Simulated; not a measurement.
# Bands of NaHF$_{2}$

```yaml
crystal:
  lattice:
    - [1.72845, 0.99792, 4.63887]
    - [-1.72845, 0.99792, 4.63887]
    - [0.00000, -1.99584, 4.63887]
  atoms:
    - { symbol: Na, position: [0.00000, 0.00000, 0.00000] }
    - { symbol: H, position: [0.50000, 0.50000, 0.50000] }
    - { symbol: F, position: [0.41000, 0.41000, 0.41000] }
    - { symbol: F, position: [0.59000, 0.59000, 0.59000] }
```

Atom numbers follow the list: Na1, H2, F3, F4.

The cell comes from COD entry 1010284, which wasn't checked; take it as a given geometry. It is an old determination, and later ones may differ.

The calculation used DFT, PBE, all-electron LAPW, scalar-relativistic.

Numerical set-up: a Γ-centred 8×8×8 k mesh, Fermi–Dirac smearing of 0.03 eV, basis error target 0.5 meV/atom, no spin polarisation.

Points in fractions of the reciprocal vectors of this cell: Γ (0, 0, 0), T (0.5, 0.5, 0.5), H2 (0.802, 0.198, 0.5), H0 (0.5, -0.198, 0.198), L (0.5, 0, 0), S0 (0.349, -0.349, 0), S2 (0.651, 0, 0.349), F (0.5, 0, 0.5). The path joins them by straight lines in the order Γ–T–H2–H0–L–Γ–S0–S2–F; legs that retrace an earlier one aren't tabulated. Energies are in eV from the top of the valence band.

Metal or insulator at this level of theory?

An insulator or semiconductor: gap 6.68 eV, indirect from T (0.5, 0.5, 0.5) to Γ.

Tabulate bands 10 to 16, counted from the lowest band of the run, along the path.


```
k (1/Å)  point  band 10  band 11  band 12  band 13  band 14  band 15  band 16
   0.00      Γ    -0.32    -0.32    -0.30    -0.30    -0.27     6.68    13.23
   0.17           -0.42    -0.42    -0.41    -0.19    -0.19     6.87    12.59
   0.34           -0.73    -0.51    -0.51    -0.09    -0.09     7.37    11.58
   0.51           -1.09    -0.58    -0.58    -0.02    -0.02     8.03    10.65
   0.68      T    -1.25    -0.60    -0.60     0.00     0.00     8.44    10.16
   0.95           -1.23    -0.68    -0.62    -0.10    -0.02     8.70    10.53
   1.23           -1.19    -0.85    -0.70    -0.27    -0.09     9.42    11.52
   1.50           -1.13    -0.96    -0.87    -0.34    -0.19    10.50    12.82
   1.78     H2    -1.12    -0.99    -0.92    -0.33    -0.30    11.62    12.21
   1.90           -1.14    -1.06    -0.78    -0.43    -0.25    11.60    12.29
   2.02           -1.13    -1.10    -0.66    -0.53    -0.23    11.58    12.34
   2.15           -1.14    -1.06    -0.78    -0.43    -0.25    11.60    12.29
   2.27     H0    -1.12    -0.99    -0.92    -0.33    -0.30    11.62    12.21
   2.45           -1.27    -0.85    -0.81    -0.37    -0.32    11.26    12.15
   2.63           -1.41    -0.68    -0.68    -0.42    -0.32    10.77    11.82
   2.81           -1.50    -0.57    -0.52    -0.45    -0.34    10.43    11.64
   2.99      L    -1.53    -0.52    -0.45    -0.41    -0.40    10.31    11.57
   3.25           -1.38    -0.56    -0.43    -0.39    -0.32     9.35    12.58
   3.52           -1.00    -0.51    -0.38    -0.36    -0.21     8.07    13.69
   3.79           -0.57    -0.39    -0.33    -0.32    -0.19     7.07    13.42
   4.06      Γ    -0.32    -0.32    -0.30    -0.30    -0.27     6.68    13.23
   4.38           -0.55    -0.54    -0.33    -0.32    -0.17     7.21    13.65
   4.69           -0.98    -0.79    -0.41    -0.38    -0.17     8.53    13.95
   5.01           -1.20    -0.98    -0.50    -0.50    -0.22    10.19    12.99
   5.33     S0    -1.13    -1.10    -0.66    -0.53    -0.23    11.58    12.34
   5.44           -1.17    -1.03    -0.76    -0.44    -0.26    11.54    12.38
   5.56           -1.19    -0.93    -0.88    -0.33    -0.32    11.52    12.38
   5.67           -1.17    -1.03    -0.76    -0.44    -0.26    11.54    12.38
   5.79     S2    -1.13    -1.10    -0.66    -0.53    -0.23    11.58    12.34
   5.93           -1.19    -1.01    -0.71    -0.54    -0.20    11.55    12.06
   6.06           -1.24    -0.92    -0.74    -0.54    -0.16    11.37    11.86
   6.20           -1.27    -0.89    -0.73    -0.54    -0.13    11.24    11.74
   6.34      F    -1.28    -0.88    -0.72    -0.54    -0.12    11.18    11.70
```

Kohn–Sham gaps of semilocal functionals usually fall short of measured ones.

Timing: the run behind this (4 atoms in its input) took 50 s of wall time on one thread (processor not recorded). The program was a development build.
